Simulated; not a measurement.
A plane-wave DFT run (scalar-relativistic PAW potentials unless the input names others): input and command.

```yaml
crystal:
  lattice:
    - [0.0, 3.8266513407, 3.8266513407]
    - [3.8266513407, 0.0, 3.8266513407]
    - [3.8266513407, 3.8266513407, 0.0]
  atoms:
    - { symbol: Ca, position: [0.25, 0.25, 0.25] }
    - { symbol: Ca, position: [0.0, 0.0, 0.0] }
    - { symbol: Ir, position: [0.625, 0.625, 0.625] }
    - { symbol: Ir, position: [0.125, 0.625, 0.625] }
    - { symbol: Ir, position: [0.625, 0.125, 0.625] }
    - { symbol: Ir, position: [0.625, 0.625, 0.125] }
basis:
  ecutwfc: 420
kpoints:
  mp_grid: { grid: [8, 8, 8] }
hamiltonian:
  xc: pbe
scf:
  occupations: { method: gaussian, width: 0.1 }
  eigensolver: { kind: davidson }
output:
  forces: true
  eigenvalues: true
  stress: true
```

```bash
dft run input.yaml --threads 2 --pin off --max-ram 5120MiB --backend cpu --events-out ev --progress --plain --runs-dir out
```

Abridged log:
```
Basis set: ecut = 420 eV, 2133 PW (Γ), exchange–correlation on 80×80×80 points (8 copies of the dense FFT grid, shifted against one another)
Bands: 53, of which v1, the nominal top of the filled ones, is band 44 counted from 1 (43 counted from 0)
Symmetry: 48 space group operations
k-points: 29 of 512
SCF iter   1: F=—  HF=-51377.632926 eV  |F-HF|=—  |Δ(HF+E_count)|=         —  Δρ=6.69e-3  dr2=4.45e-2  ethr=1.77e-3  ⟨swp⟩=9.2  Hψ=6612  notcnv=0
SCF iter   2: F=—  HF=-51377.628575 eV  |F-HF|=—  |Δ(HF+E_count)|=   4.35e-3  Δρ=3.72e-3  dr2=1.69e-2  ethr=5.06e-5  ⟨swp⟩=3.7  Hψ=3033  notcnv=0  defer=8
SCF iter   3: F=—  HF=-51377.625455 eV  |F-HF|=—  |Δ(HF+E_count)|=   3.12e-3  Δρ=5.69e-4  dr2=5.19e-4  ethr=6.12e-7  ⟨swp⟩=3.7  Hψ=6438  notcnv=0
SCF iter   4: F=—  HF=-51377.625312 eV  |F-HF|=—  |Δ(HF+E_count)|=   1.43e-4  Δρ=1.70e-4  dr2=8.23e-5  ethr=5.90e-7  ⟨swp⟩=3.0  Hψ=3191  notcnv=0
SCF iter   5: F=—  HF=-51377.625302 eV  |F-HF|=—  |Δ(HF+E_count)|=   1.01e-5  Δρ=5.47e-5  dr2=4.28e-6  ethr=9.36e-8  ⟨swp⟩=3.5  Hψ=3145  notcnv=0
SCF iter   6: F=—  HF=-51377.625303 eV  |F-HF|=—  |Δ(HF+E_count)|=   5.49e-7  Δρ=1.41e-5  dr2=2.07e-7  ethr=4.87e-9  ⟨swp⟩=4.0  Hψ=3462  notcnv=0
SCF iter   7: F=-51377.625303 eV  HF=-51377.625303 eV  |F-HF|=4.25e-9  |Δ(HF+E_count)|=   8.00e-8  Δρ=3.15e-6  dr2=8.52e-9  ethr=2.35e-10  ⟨swp⟩=3.7  Hψ=3384  notcnv=0
SCF 1 converged in 7 iterations: F = -51377.625303 eV  dr2 = 8.52e-9
  Residual-converged pass: ⟨swp⟩=3.0  Hψ=3347  notcnv=0  max |occ|·‖R‖ = 6.6e-6 eV (tolerance 6.7e-6 eV) dr2=8.62e-9  dr2_onsite=8.00e-11  max |Δocc| = 7.3e-9
SCF converged after 7 iterations
Free energy (F): -51377.625303 eV
Harris-Foulkes:  -51377.625303 eV  (|F-HF|=4.25e-9)
Internal energy: -51377.593923 eV  (E = F + TS)
E sigma→0 (E₀):  -51377.609613 eV
Entropy (-TS):   -0.031380 eV (-5.230 meV/atom)
Fermi energy:    16.034049 eV
--- Forces (eV/Å), atoms counted from 1 ---
  atom   1  Ca     0.00000000     0.00000000     0.00000000
  atom   2  Ca     0.00000000     0.00000000     0.00000000
  atom   3  Ir     0.00000000     0.00000000     0.00000000
  atom   4  Ir     0.00000000     0.00000000     0.00000000
  atom   5  Ir     0.00000000     0.00000000     0.00000000
  atom   6  Ir     0.00000000     0.00000000     0.00000000
--- Stress (GPa, compression-positive) ---
       -4.595443       0.000000       0.000000
        0.000000      -4.595443       0.000000
        0.000000       0.000000      -4.595443
  P = ⅓ Tr σ = -4.5954 GPa (-45.954 kbar)
```

Apart from outputs and empty bands, the input differs from a reference run on usual settings in scf.eigensolver.kind: not typed → "davidson". The reference, at the same geometry (not necessarily relaxed), gave pressure -4.60 GPa, largest force 0.000 eV/Å, no gap on the mesh. This run converged in 7 SCF iterations (reference: 8) with an energy at zero smearing within 0.01 meV/atom of the reference's, pressure -4.60 GPa, largest force 0.000 eV/Å, no gap on the mesh.

It took 3.8 s on 2 threads of Intel(R) Xeon(R) 6975P-C (Granite Rapids) (shared host), peak memory 0.51 GiB.